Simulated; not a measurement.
**AlHO$_{2}$: input, output and frames of a trajectory**

Level of theory: DFT PBE, scalar-relativistic, plane waves, PAW. The runs took a 420 eV cutoff, a shifted (0.5, 0.5, 0.5 steps) 2×2×2 mesh and Fermi–Dirac smearing (0.1 eV). The mesh is coarse. No spin polarisation.

16 atoms, starting at 1.04 times the perfect crystal's volume (space group Pnnm, the cell as given, not relaxed at this level); Langevin thermostat and barostat at 1200 K (friction 0.05 fs⁻¹), target pressure 2 GPa; 150 steps of 0.5 fs. The run is short and not equilibrated. The steps keep the starting cell's plane waves.

The calculation finished and met its thresholds.

Command:
```bash
dft run input.yaml --threads 4 --pin off --max-ram 5120MiB --backend cpu --events-out ev --progress --plain --runs-dir out
```

Input:
```yaml
crystal:
  lattice:
    - [-4.2413355148, 0.0, 2.9004180306]
    - [4.2413355148, 0.0, 2.9004180306]
    - [0.0, 4.7964648021, -2.9004180306]
  atoms:
    - { symbol: Al, position: [0.25, 0.75, 0.5] }
    - { symbol: Al, position: [0.75, 0.25, 0.5] }
    - { symbol: Al, position: [0.0, 0.0, 0.0] }
    - { symbol: Al, position: [0.5, 0.5, 0.0] }
    - { symbol: H, position: [0.0, 0.5, 0.0] }
    - { symbol: H, position: [0.5, 0.0, 0.0] }
    - { symbol: H, position: [0.25, 0.25, 0.5] }
    - { symbol: H, position: [0.75, 0.75, 0.5] }
    - { symbol: O, position: [0.9530425, 0.6921255, 0.145168] }
    - { symbol: O, position: [0.4530425, 0.1921255, 0.145168] }
    - { symbol: O, position: [0.5469575, 0.8078745, 0.854832] }
    - { symbol: O, position: [0.0469575, 0.3078745, 0.854832] }
    - { symbol: O, position: [0.9421255, 0.7030425, 0.645168] }
    - { symbol: O, position: [0.4421255, 0.2030425, 0.645168] }
    - { symbol: O, position: [0.0578745, 0.2969575, 0.354832] }
    - { symbol: O, position: [0.5578745, 0.7969575, 0.354832] }
basis:
  ecutwfc: 420
kpoints:
  mp_grid: { grid: [2, 2, 2], shift: [0.5, 0.5, 0.5] }
hamiltonian:
  xc: pbe
scf:
  occupations: { method: fermi_dirac, width: 0.1034 }
  lower_state_search: "off"
  convergence: { dr2_threshold: 1.0e-07 }
output:
  forces: true
  stress: true
md:
  timestep: 0.5
  n_steps: 150
  ensemble: npt_langevin
  temperature: 1200.0
  initial_velocities: maxwell_boltzmann
  seed: 96315
  friction: 0.05
  pressure: 2.0
```

Output (its end):
```
...
E sigma→0 (E₀):  -6766.366556 eV
Fermi energy:    9.732831 eV
--- Per-component energies (eV) ---
  E_band       = -22.930922
  E_kinetic    = 1582.584037
  E_local      = -2817.800591  (includes V_loc(G=0)·N_el)
  E_nonlocal   = 425.779065
  E_hartree    = 1011.212489
  E_xc         = -794.762326
  E_vxc        = -929.020029  (∫ρ·V_xc dr)
  E_paw        = -3139.440760  (= ΣΔE_a)
  E_vpaw       = -306.914069  (= ΣTr[D̂ρ^β])
  E_aug_tail   = 0.015976  (compensation charges beyond the density's cutoff)
  E_ewald      = -3033.954446
  E_smearing   = -0.000000  (= −TS)
  E_closure    = 0.000000  (closes the sum)
  Σ components = -6766.366556   (vs F -6766.366556, Δ=0.00e0)
--- Forces (eV/Å), atoms counted from 1 ---
  atom   1  Al     0.57802206    -1.67348520    -0.18259073
  atom   2  Al     0.14727687    -1.10491131    -0.18504831
  atom   3  Al     0.29520497     0.75096951     1.86164763
  atom   4  Al     0.01293040    -1.00489301     0.07431050
  atom   5  H     -0.12842661    -0.56139733    -0.61034423
  atom   6  H      0.11066171     0.73036422    -0.96467142
  atom   7  H     -0.53705616    -1.56066827    -0.18483392
  atom   8  H      1.65206124     0.77101293     1.38382263
  atom   9  O      1.39790931     2.13721463    -0.71595002
  atom  10  O     -0.26247640     0.73140599    -0.33629619
  atom  11  O     -0.59019332     0.50994561     1.88525642
  atom  12  O     -0.92205816    -0.18235843    -0.45689855
  atom  13  O      2.40807150    -0.74024927     2.54906464
  atom  14  O     -1.99557191     0.83514562    -0.86469308
  atom  15  O      1.33303184     1.67860084     0.91539326
  atom  16  O     -3.49941009    -1.31671191    -4.16814594
  max |Σ_I F_I| component: 2.28e-5 eV/Å
--- Stress (GPa, compression-positive) ---
        2.250876      -0.230053       1.127552
       -0.230044       0.330017       0.521574
        1.127553       0.521586       0.635506
  P = ⅓ Tr σ = 1.0721 GPa (10.721 kbar)
--- MD trajectory: 150 steps, t = 0.0 → 75.0 fs ---
  final state: T = 986.3 K   F+E_penalty+E_count = -6766.36538871 eV   E_kin = 2.039730 eV
  conserved energy: peak-to-peak 9.099e-3 eV (5.687e-4 eV/atom) over 75.0 fs
  cell: V = 117.7278 Å³ at the end; means of 151 rows, the approach among them: V = 120.1073 Å³, P_inst = -2.9262 GPa
  mean static stress (GPa): xx -3.6967  yy -5.7727  zz -4.9659  yz -0.0893  xz 0.4318  xy -1.0249
  the result is of one more SCF, on plane waves selected at the last cell: its energy does not rank with the rows'
```

Frames along the run (Å, eV/Å; dE is the potential energy from the first frame):

```xyz
16
Lattice="-4.241 0.000 2.900 4.241 0.000 2.900 0.000 4.796 -2.900" Properties=species:S:1:pos:R:3:forces:R:3 pbc="T T T" time_fs=0.00 dE_eV=0.0000 T_K=1125
Al    2.121    2.398    1.450    0.000    0.000    0.000
Al   -2.121    2.398    1.450    0.000    0.000    0.000
Al    0.000    0.000    0.000    0.000    0.000    0.000
Al    0.000    0.000    2.900    0.000    0.000    0.000
H     2.121    0.000    1.450    0.000    0.000    0.000
H    -2.121    0.000    1.450    0.000    0.000    0.000
H     0.000    2.398    0.000    0.000    0.000    0.000
H     0.000    2.398    2.900    0.000    0.000    0.000
O    -1.107    0.696    4.351   -0.081   -0.173    0.000
O    -1.107    0.696    1.450   -0.081   -0.173    0.000
O     1.107    4.100    1.450    0.081    0.173    0.000
O     1.107    4.100   -1.450    0.081    0.173    0.000
O    -1.014    3.095    2.900    0.081   -0.173    0.000
O    -1.014    3.095    0.000    0.081   -0.173    0.000
O     1.014    1.702    0.000   -0.081    0.173    0.000
O     1.014    1.702    2.900   -0.081    0.173    0.000
16
Lattice="-4.243 0.000 2.902 4.243 0.000 2.902 0.000 4.799 -2.902" Properties=species:S:1:pos:R:3:forces:R:3 pbc="T T T" time_fs=6.00 dE_eV=0.6919 T_K=587
Al    2.130    2.381    1.379    0.130   -0.410    2.281
Al   -2.150    2.382    1.500    0.586   -0.269   -2.387
Al   -0.011    0.003    0.019   -0.678    0.495   -0.294
Al    0.005   -0.027    2.921   -0.544    1.006   -0.214
H     2.041    0.032    1.301    0.546   -0.440    0.829
H    -2.179   -0.106    1.422   -0.101    0.314    0.275
H     0.085    2.446   -0.099   -0.858   -0.257    0.308
H    -0.060    2.544    2.849    0.395   -1.298    0.336
O    -1.089    0.707    4.343   -0.063    0.418   -0.078
O    -1.093    0.628    1.484   -0.557    0.531   -0.618
O     1.045    4.078    1.447    1.176    0.002   -0.125
O     1.191    4.126   -1.481   -1.240   -0.314   -0.145
O    -0.984    3.113    2.916   -1.278    0.373   -0.557
O    -1.023    3.147   -0.071    0.205   -0.953    0.411
O     0.987    1.721   -0.035    0.568    0.258    0.259
O     0.940    1.674    2.913    1.714    0.544   -0.283
16
Lattice="-4.248 0.000 2.905 4.248 0.000 2.905 0.000 4.805 -2.905" Properties=species:S:1:pos:R:3:forces:R:3 pbc="T T T" time_fs=11.50 dE_eV=1.0643 T_K=788
Al    2.136    2.352    1.354    0.520    0.388    1.549
Al   -2.162    2.365    1.489    0.419    0.589   -1.473
Al    0.004   -0.007    0.024   -0.558   -0.324    0.209
Al    0.003   -0.058    2.963   -0.247    0.454   -1.231
H     2.184   -0.018    1.359   -0.173   -0.068    0.387
H    -2.258   -0.084    1.516    0.266   -0.391   -0.357
H    -0.042    2.355    0.059   -0.260    0.724   -0.886
H    -0.035    2.292    2.817    0.842    0.204    0.732
O    -1.052    0.707    4.329   -0.148    0.674    0.349
O    -1.117    0.588    1.494   -0.408    1.483   -0.323
O     1.040    4.042    1.448    1.005    0.271    0.292
O     1.255    4.170   -1.509   -1.796   -1.096    0.195
O    -0.984    3.170    2.942   -1.107   -1.740   -0.967
O    -1.017    3.177   -0.101   -0.365   -2.082    1.185
O     0.934    1.719   -0.067    1.106   -0.179    1.114
O     0.937    1.619    2.933    0.904    1.092   -0.776
16
Lattice="-4.253 0.000 2.909 4.253 0.000 2.909 0.000 4.810 -2.909" Properties=species:S:1:pos:R:3:forces:R:3 pbc="T T T" time_fs=17.50 dE_eV=1.5235 T_K=690
Al    2.110    2.316    1.380    0.760    0.319   -1.234
Al   -2.171    2.357    1.446    0.687    0.065    1.602
Al   -0.004   -0.008    0.027   -0.753    0.040    0.538
Al    0.016   -0.052    3.026   -0.656    0.579   -2.017
H     2.213   -0.110    1.431   -0.270    0.531   -0.024
H    -2.297   -0.125    1.617    0.608   -0.342   -1.056
H    -0.210    2.640    0.071    1.312   -1.946   -0.446
H     0.192    2.139    2.903   -0.967    1.183    0.002
O    -1.042    0.748    4.329    0.493    0.012    0.339
O    -1.123    0.562    1.451   -0.244    1.698    0.842
O     1.065    3.988    1.442    0.271    0.758    1.003
O     1.296    4.170   -1.520   -2.274   -1.785    0.224
O    -1.029    3.196    2.948   -0.515   -1.801   -0.859
O    -1.013    3.183   -0.109   -2.179    0.092    1.086
O     0.897    1.696   -0.022    2.344   -0.078    0.151
O     1.022    1.568    2.913    1.382    0.674   -0.150
16
Lattice="-4.261 0.000 2.914 4.261 0.000 2.914 0.000 4.819 -2.914" Properties=species:S:1:pos:R:3:forces:R:3 pbc="T T T" time_fs=23.00 dE_eV=1.5907 T_K=632
Al    2.078    2.299    1.408    0.878    0.534   -0.469
Al   -2.171    2.357    1.457    1.246   -0.173    0.588
Al   -0.037   -0.011    0.040   -0.136    0.105   -0.012
Al    0.029   -0.041    3.048   -0.506    0.314   -1.646
H     2.137   -0.021    1.430    0.118   -0.340   -0.113
H    -2.129   -0.284    1.603   -0.330    1.033   -0.904
H    -0.055    2.603   -0.082   -1.132   -0.744    0.185
H     0.125    2.296    3.009    0.255   -0.307   -0.721
O    -0.994    0.767    4.345   -0.345    0.067    0.263
O    -1.140    0.569    1.440    0.130    0.869    1.167
O     1.075    3.978    1.460    0.540    0.370    0.785
O     1.303    4.151   -1.530   -2.256   -1.053    0.358
O    -1.062    3.209    2.942    0.701   -2.546   -0.340
O    -1.028    3.189   -0.076    0.671   -1.248    0.600
O     0.917    1.665    0.015    1.804    0.709   -0.474
O     1.109    1.542    2.890   -1.639    2.409    0.733
16
Lattice="-4.283 0.000 2.929 4.283 0.000 2.929 0.000 4.844 -2.929" Properties=species:S:1:pos:R:3:forces:R:3 pbc="T T T" time_fs=29.00 dE_eV=1.9022 T_K=1101
Al    2.077    2.318    1.462    1.016    1.664   -0.632
Al   -2.205    2.382    1.485    1.091    0.333   -0.059
Al   -0.080   -0.005    0.040    2.006   -0.986   -1.560
Al    0.039   -0.040    3.076    0.334   -1.182   -0.438
H     2.135   -0.149    1.390   -0.368    0.015    0.059
H    -1.879   -0.170    1.341   -0.895    0.704    0.718
H    -0.161    2.248   -0.141    0.465    1.771    0.854
H     0.154    2.349    2.901   -0.096   -0.094   -0.226
O    -0.922    0.749    4.412   -1.657    0.677   -0.580
O    -1.142    0.586    1.393    0.505    0.805    1.247
O     1.061    4.029    1.502    0.444   -0.191   -0.363
O     1.263    4.130   -1.532   -1.458   -0.295    0.518
O    -1.022    3.200    2.912    0.249   -2.669    0.192
O    -1.050    3.177   -0.024    0.200   -1.945   -0.265
O     0.951    1.694    0.028    0.787   -0.121   -0.686
O     1.172    1.560    2.858   -2.623    1.514    1.220
16
Lattice="-4.292 0.000 2.935 4.292 0.000 2.935 0.000 4.854 -2.935" Properties=species:S:1:pos:R:3:forces:R:3 pbc="T T T" time_fs=34.50 dE_eV=1.5871 T_K=1115
Al    2.088    2.357    1.488    1.466    1.486   -1.844
Al   -2.229    2.421    1.524    1.126    0.011    0.421
Al   -0.112   -0.006    0.013    2.225   -1.171   -1.250
Al    0.036   -0.048    3.116    0.200   -0.978   -0.780
H     2.027   -0.234    1.358    0.443    0.898    0.150
H    -1.900   -0.016    1.245   -0.667   -0.036    1.162
H    -0.255    2.272   -0.040    0.214    2.101    0.430
H     0.218    2.284    2.785   -0.010    0.089    0.331
O    -0.920    0.728    4.422   -1.921    1.044   -0.404
O    -1.107    0.624    1.404    0.009    0.734    0.717
O     1.048    4.073    1.534    0.898   -0.181   -0.677
O     1.178    4.112   -1.508   -1.456   -0.435    0.465
O    -0.968    3.162    2.919   -1.099   -1.391    0.219
O    -1.077    3.123    0.042    0.469   -1.555   -0.468
O     1.025    1.752    0.015    0.196   -0.719   -0.245
O     1.133    1.627    2.805   -2.096    0.104    1.773
16
Lattice="-4.290 0.000 2.934 4.290 0.000 2.934 0.000 4.852 -2.934" Properties=species:S:1:pos:R:3:forces:R:3 pbc="T T T" time_fs=40.50 dE_eV=1.3415 T_K=1479
Al    2.118    2.423    1.448   -0.012   -0.395   -0.738
Al   -2.244    2.450    1.547    0.701   -1.171   -0.003
Al   -0.121   -0.039   -0.034    1.243   -0.217    0.628
Al    0.035   -0.044    3.146    0.509    0.701   -2.630
H     2.077   -0.297    1.352   -1.518    0.675    0.456
H    -2.036    0.059    1.524    1.078    0.548   -0.335
H    -0.261    2.604    0.021    1.666   -1.621    0.157
H     0.042    2.227    2.820    0.326    0.686    0.072
O    -0.946    0.710    4.395   -2.102    0.642    0.464
O    -1.059    0.664    1.415   -1.932   -0.855    0.960
O     1.056    4.122    1.526    1.480   -0.262    0.135
O     1.124    4.071   -1.482    0.893    0.864   -0.004
O    -0.957    3.065    2.922   -1.563    0.690    0.331
O    -1.105    3.091    0.086   -1.318    1.521   -0.663
O     1.093    1.810    0.013   -0.254   -1.070   -0.010
O     1.004    1.687    2.803    0.804   -0.737    1.181
16
Lattice="-4.289 0.000 2.933 4.289 0.000 2.933 0.000 4.850 -2.933" Properties=species:S:1:pos:R:3:forces:R:3 pbc="T T T" time_fs=46.00 dE_eV=2.0031 T_K=948
Al    2.130    2.456    1.403   -0.010   -0.177    1.662
Al   -2.246    2.437    1.578    1.543   -0.002   -2.536
Al   -0.125   -0.078   -0.058    0.518   -0.631    0.410
Al    0.052   -0.053    3.141   -0.661    0.925   -2.493
H     1.905   -0.237    1.415    0.685    1.013   -0.017
H    -1.935    0.293    1.762    1.051   -0.595   -1.378
H    -0.072    2.423    0.040   -0.799    0.577    0.229
H    -0.026    2.274    2.910    0.298    0.210   -0.375
O    -1.013    0.656    4.405   -1.584    0.966    0.528
O    -1.018    0.711    1.446   -1.777   -0.688    1.028
O     1.051    4.175    1.478    1.661   -1.118    1.334
O     1.085    4.050   -1.493   -1.025    0.281    0.393
O    -0.976    2.953    2.914   -2.793    3.161    0.805
O    -1.097    3.101    0.109    1.305   -0.734   -1.142
O     1.119    1.808    0.000   -2.054   -1.217    0.482
O     0.902    1.743    2.805    3.643   -1.972    1.069
16
Lattice="-4.282 0.000 2.928 4.282 0.000 2.928 0.000 4.842 -2.928" Properties=species:S:1:pos:R:3:forces:R:3 pbc="T T T" time_fs=52.00 dE_eV=2.0478 T_K=1026
Al    2.111    2.456    1.349   -0.814   -0.729    1.922
Al   -2.229    2.426    1.592    0.424   -0.701   -1.968
Al   -0.135   -0.130   -0.068    1.120    0.724    0.466
Al    0.060   -0.084    3.058   -1.026    1.936   -1.063
H     1.857   -0.050    1.582   -0.106   -0.944   -0.945
H    -1.786    0.205    1.779   -0.911   -0.441   -0.767
H    -0.193    2.578    0.058    0.436   -1.157    0.161
H     0.090    2.452    2.964    0.190   -1.513   -0.658
O    -1.074    0.598    4.438   -1.653    0.753   -0.079
O    -1.010    0.751    1.498   -0.218   -0.792   -0.032
O     1.076    4.205    1.427    1.268   -1.792    1.544
O     1.002    4.033   -1.484    1.228    1.607    0.753
O    -1.022    2.924    2.917   -1.216    3.626    0.803
O    -1.050    3.106    0.131   -1.106    0.671   -1.144
O     1.092    1.744    0.018   -0.737   -0.823   -0.206
O     0.910    1.737    2.812    3.121   -0.423    1.213
16
Lattice="-4.270 0.000 2.920 4.270 0.000 2.920 0.000 4.829 -2.920" Properties=species:S:1:pos:R:3:forces:R:3 pbc="T T T" time_fs=57.50 dE_eV=1.7524 T_K=1242
Al    2.109    2.453    1.341   -0.843   -0.945    1.212
Al   -2.217    2.430    1.560    0.111   -0.918   -0.660
Al   -0.137   -0.152   -0.049    1.478    0.972   -0.042
Al    0.015   -0.069    2.969   -0.556    0.594    0.503
H     1.941   -0.136    1.584   -0.034    0.316   -0.981
H    -1.813    0.016    1.496   -0.041    1.449    0.373
H    -0.215    2.365    0.167    0.316    0.590   -0.426
H     0.242    2.356    3.049   -2.982    1.578   -0.100
O    -1.168    0.569    4.442   -0.566    0.363    0.199
O    -0.988    0.753    1.574   -2.203   -2.104   -1.354
O     1.128    4.169    1.395    0.352   -0.783    0.711
O     0.944    4.063   -1.464    1.867    0.013    0.352
O    -1.055    2.940    2.904   -0.917    2.965    0.666
O    -1.000    3.114    0.129   -1.217   -0.866   -0.659
O     1.015    1.668    0.021   -0.028   -0.125   -0.275
O     0.952    1.781    2.865    5.262   -3.097    0.478
16
Lattice="-4.259 0.000 2.913 4.259 0.000 2.913 0.000 4.817 -2.913" Properties=species:S:1:pos:R:3:forces:R:3 pbc="T T T" time_fs=63.50 dE_eV=1.7961 T_K=1415
Al    2.113    2.437    1.384   -1.293   -0.203    1.358
Al   -2.215    2.423    1.543   -0.660    0.101   -0.627
Al   -0.158   -0.135   -0.045    2.565    0.243    0.515
Al   -0.061   -0.041    2.936    2.268   -1.251    1.670
H     2.056   -0.052    1.255   -0.224    0.144    1.421
H    -1.837    0.097    1.423   -0.798   -0.041    0.940
H    -0.164    2.265    0.217    0.425    1.154   -0.793
H     0.106    2.404    3.110    1.062   -0.966   -1.110
O    -1.249    0.527    4.459    0.464    1.335   -1.285
O    -0.994    0.691    1.653   -2.538    0.736   -2.819
O     1.154    4.111    1.405   -0.797   -0.045    0.320
O     0.937    4.090   -1.407    1.112   -0.895   -1.292
O    -1.100    3.013    2.872    0.325    0.737    1.342
O    -0.980    3.101    0.115   -1.095   -1.435   -0.294
O     0.947    1.569    0.022    0.329    0.636    0.131
O     1.062    1.801    2.963   -1.142   -0.249    0.523
16
Lattice="-4.253 0.000 2.909 4.253 0.000 2.909 0.000 4.810 -2.909" Properties=species:S:1:pos:R:3:forces:R:3 pbc="T T T" time_fs=69.00 dE_eV=2.2206 T_K=1307
Al    2.112    2.427    1.432   -0.168   -0.092   -0.003
Al   -2.237    2.392    1.563    0.588    1.175    1.302
Al   -0.177   -0.122   -0.036    2.046   -0.290    1.168
Al   -0.123   -0.019    2.933    3.013   -2.689    1.948
H     2.075   -0.033    1.322   -1.124   -0.505    0.973
H    -1.981    0.031    1.704   -0.138    0.093   -0.717
H    -0.004    2.490    0.189   -0.842   -0.576   -0.539
H     0.230    2.141    2.991   -1.988    1.910   -0.102
O    -1.286    0.522    4.461    2.286    2.608   -1.325
O    -1.043    0.629    1.654   -3.033    1.197   -2.123
O     1.120    4.031    1.402   -0.864    0.735    1.233
O     0.988    4.108   -1.371   -0.470   -1.134   -1.144
O    -1.177    3.116    2.867    0.484   -1.115    1.289
O    -0.941    3.054    0.120   -1.185   -0.174   -0.486
O     0.938    1.483    0.010    0.928    1.471    0.289
O     1.126    1.826    3.060    0.465   -2.613   -1.762
16
Lattice="-4.238 0.000 2.898 4.238 0.000 2.898 0.000 4.793 -2.898" Properties=species:S:1:pos:R:3:forces:R:3 pbc="T T T" time_fs=75.00 dE_eV=2.4789 T_K=986
Al    2.118    2.406    1.479    0.578   -1.673   -0.183
Al   -2.237    2.396    1.622    0.147   -1.105   -0.185
Al   -0.176   -0.106   -0.015    0.295    0.751    1.862
Al   -0.129   -0.022    2.933    0.013   -1.005    0.074
H     1.925   -0.031    1.601   -0.128   -0.561   -0.610
H    -2.347   -0.231    1.699    0.111    0.730   -0.965
H     0.004    2.547    0.116   -0.537   -1.561   -0.185
H     0.121    2.085    2.776    1.652    0.771    1.384
O    -1.253    0.543    4.430    1.398    2.137   -0.716
O    -1.121    0.606    1.581   -0.262    0.731   -0.336
O     1.067    3.963    1.392   -0.590    0.510    1.885
O     1.012    4.062   -1.350   -0.922   -0.182   -0.457
O    -1.273    3.142    2.839    2.408   -0.740    2.549
O    -0.915    3.025    0.134   -1.996    0.835   -0.865
O     0.922    1.434   -0.026    1.333    1.679    0.915
O     1.109    1.802    3.130   -3.499   -1.317   -4.168
```

Wall time of the runs with 16 atoms in the input: PBE single point, 0.63 s; PBE dynamics run, 65 s. They ran on 4 threads (processor not recorded). This isn't a like-for-like benchmark. The program was a development build.
